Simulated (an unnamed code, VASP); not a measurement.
## Two plane-wave programs on BaO

```
CELL_PARAMETERS angstrom
0.00000 2.69386 2.69386
2.69386 0.00000 2.69386
2.69386 2.69386 0.00000
ATOMIC_POSITIONS crystal
Ba 0.00000 0.00000 0.00000
O 0.50000 0.50000 0.50000
```

Change from the starting cell: volume scaled by 0.94.

Alike in both runs: task single point; functional PBEsol; k mesh 8 × 8 × 8; occupations fermi-dirac, width 0.05 eV; no spin polarisation.

|  | VASP | unnamed code |
| --- | --- | --- |
| version | VASP 6.6.1 | unnamed code |
| potentials or method | VASP PAW PBE potentials, release 64 (Ba_sv, O) | unnamed-code PAW |
| plane-wave cutoff (eV) | 520 | 420 |
| valence electrons in the cell | 16 | 16 |

```csv
,VASP,unnamed code,unnamed code less VASP
gap on the k mesh at the Fermi level (eV),1.53,1.61,+0.079
least direct gap on the mesh (eV),1.53,1.61,+0.079
pressure (GPa),7.4,5.0,-2.42
```

The functional is the same, so the differences come from potentials, cutoffs and numerics.

Caveats: spin-orbit coupling is left out, which moves the levels of the heavy elements; the PAW data sets were made with another functional, which shifts forces and pressure a little (VASP); the pressure holds a Pulay correction of +0.3 GPa for the finite cutoff (unnamed code); the PAW data sets come from PBE, with cores solved anew for the run's functional, which leaves a small shift of forces and pressure (unnamed code). A k mesh can miss the band edges.

Time and hardware:

- unnamed code: 1.2 s of wall time on 2 threads of an AMD EPYC 7R43 (Zen 3), started by `dft run input.yaml --threads 2 --pin off --max-ram 5632MiB --backend cpu --events-out ev --progress --plain --runs-dir out`.

Each run was timed once on a host shared with other jobs, which can slow it. A run may also have computed things that aren't shown. The unnamed code was a development build. These times show the scale of the cost.
